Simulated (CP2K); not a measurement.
Crystal: CuNiAu.

```xyz
3
Lattice="2.7458 0.0000 0.0000 -1.3729 2.3780 0.0000 0.0000 0.0000 6.3410" Properties=species:S:1:pos:R:3 pbc="T T T"
Au    0.0000    1.5853    6.3274
Cu    0.0000    0.0000    2.2252
Ni    1.3729    0.7927    4.1294
```

The cell comes from a database or a generator and needn't be the stable form of this composition.

Base run:

```yaml
Program: CP2K 2026.2
Functional: PBE
Potentials_or_basis: GTH_POTENTIALS Au GTH-PBE-q11, Cu GTH-PBE-q11, Ni GTH-PBE-q18; TZVP-MOLOPT-SR-GTH basis
Density_cutoff: 8163 eV
k_mesh: 11 × 11 × 4
Occupations: fermi-dirac, width 0.05 eV
Spin: collinear spin, ferromagnetic start
Starting_moments: "[0.0, 0.6, 1.0] μB"
```

Its results: band gap on the k mesh none (metal or under the smearing width); pressure 4.7 GPa; net moment 0.00 μB per cell; largest force 0.043 eV/Å.

Task: The run is repeated on the same cell with these changes: functional from PBE to PBEsol. What comes out?

Result: Band gap on the k mesh none (metal or under the smearing width); pressure -3.0 GPa; net moment 0.00 μB per cell; largest force 0.045 eV/Å.

PBEsol binds more tightly than PBE, so the same cell stands under less pressure.

Caveats: the basis of atomic orbitals isn't converged, which shifts pressures, moduli and gaps; the potentials were made for another functional, which shifts forces and pressure (some runs).

Not every run made on this cell is shown here.

Wall time of the runs with 3 atoms in the input: PBEsol single point, 11 min; PBE single point, 13 min. They ran on one thread of Arm Neoverse V2. Launch command: `OMP_NUM_THREADS=1 cp2k.psmp -i cuniau_scf.inp -o cuniau_scf.out`. Each time covers all that its run computed. The hosts were shared with other jobs, which can slow a run.
